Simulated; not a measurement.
# PbIF: excitons and shallow donors from band masses and screening

These are results of DFT PBE+D3(BJ), scalar-relativistic, plane waves, PAW, not measurements.

Settings: cutoff 420 eV, Γ-centred mesh 6×6×4 on the computed 6-atom cell, Gaussian smearing of 0.02 eV; no spin polarisation.

Relaxed cell: P4/nmm, a = 4.218 Å, b = 4.218 Å, c = 8.914 Å, α = 90.00°, β = 90.00°, γ = 90.00°, 6 atoms in the primitive cell.

The calculation gives a Kohn–Sham gap of 1.83 eV, an electron mass of 0.377 mₑ and a hole mass of 0.785 mₑ (harmonic means over x, y, z and over the bands degenerate at each edge), and ε∞ = 6.60 (independent particles, mean of the diagonal). Masses and screening differ among the axes, which the isotropic model averages.

**Question.** Estimate the binding energy and radius of a Wannier–Mott exciton and of a shallow donor, and say whether the hydrogenic model can hold.

**Answer.** The reduced mass is μ = mₙmₕ/(mₙ + mₕ) = 0.255 mₑ, with mₙ and mₕ the band masses. With E_b = 13.606 eV × μ/ε² and a = 0.529 Å × ε/μ (μ in mₑ) the exciton has E_b = 80 meV and a = 13.7 Å. For a donor μ is the electron mass: 118 meV and 9.3 Å. The exciton's radius is 3 times the shortest lattice vector (4.22 Å), so the continuum picture is reasonable. In a polar crystal the ions screen too, so a state bound more weakly than an optical phonon feels the larger static constant, which lowers the energy and widens the orbit. The other way, the small Kohn–Sham gap and the missing local fields make ε∞ too large and the masses tend to be too light, which underbinds.

Spin-orbit coupling is left out, which matters for the bands of heavy elements.

Time and hardware: 3 of the runs behind this (inputs of 6 atoms) took 17 s to 4.3 min of wall time each, on one thread of Arm Neoverse V2. For example: PBE+D3(BJ) single point, 83 s. Launch command: `dft run input.yaml --threads 1 --pin off --max-ram 2560MiB --backend cpu --events-out ev --progress --plain --runs-dir out`. The hosts were shared with other jobs. The program was a development build.
